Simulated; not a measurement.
Runs of the program on FeO2. It takes space group R-3m (No. 166, trigonal). Conventional cell: a = 2.992 Å, b = 2.992 Å, c = 14.763 Å, α = 90.00°, β = 90.00°, γ = 120.00°. Fe (site symmetry -3m) is surrounded by 6 O at 1.98 Å. Around O (site symmetry 3m) lie 3 Fe at 1.98 Å. The cell comes from a database or a generator and needn't be the stable form of this composition.

| level | U | hubbard projectors | double counting | gap on the mesh (eV) | pressure (GPa) | moment (μB) | largest force (eV/Å) |
| --- | --- | --- | --- | --- | --- | --- | --- |
| LDA+U | Fe d U = 1 eV | ortho-atomic (the default) | fll (the default) | none | -28.7 | 2.00 | 1.99 |
| LDA+U | Fe d U = 8 eV | ortho-atomic (the default) | fll (the default) | none | (b) | 4.00 | 0.33 |
| LDA+U | Fe d U = 6 eV | ortho-atomic (the default) | fll (the default) | none | (d) | 4.00 | 0.55 |
| LDA+U | Fe d U = 3 eV | ortho-atomic (the default) | fll (the default) | 0.55 | -24.3 | 2.00 | 1.74 |
| LDA | - | - | - | none | -29.5 | 2.00 | 2.02 |
| LDA+U | Fe d U = 4 eV | ortho-atomic (the default) | fll (the default) | none | (c) | 4.00 | (a) |
| LDA+U | Fe d U = 5 eV | ortho-atomic (the default) | fll (the default) | none | -9.7 | 4.00 | 0.66 |

Alike in all rows: task projected density of states; potentials or basis built-in PAW; spin collinear, ferromagnetic start; cell as given; k mesh 10 × 10 × 10; cutoff (eV) 420; smearing fermi-dirac 0.05 eV.

Question: Estimate the missing entries.

Answer: (a) 0.79; (b) -5.1; (c) -11.2; (d) -8.1.

Caveats: a cell with one magnetic atom can't hold antiferromagnetic order, which such compounds often take; the PAW data sets come from PBE, with cores solved anew for the run's functional, which leaves a small shift of forces and pressure; the density of states is complete only up to the lowest level of the last band computed; the magnetic or orbital state may not be the lowest (some runs); forces of over 1 eV/Å show positions far from the minimum, so gaps and moduli don't describe the material at rest (some runs); the pressure on the cell as given is tens of GPa (some runs); semilocal functionals often make such compounds metallic where correlation or magnetic order opens a gap, which also shifts bond lengths (some runs).

A k mesh can miss the band edges.

A gap of «none» marks a metal or a gap under the smearing width.

Cost: 7 timed runs behind this (inputs of 3 atoms) took 19 s to 6.3 min of wall time each (median 2.7 min), on 2 threads of Arm Neoverse V1. Launch command: `dft run input.yaml --threads 2 --pin off --max-ram 5632MiB --backend cpu --events-out ev --progress --plain --runs-dir out`. The hosts were shared, and the program was a development build.
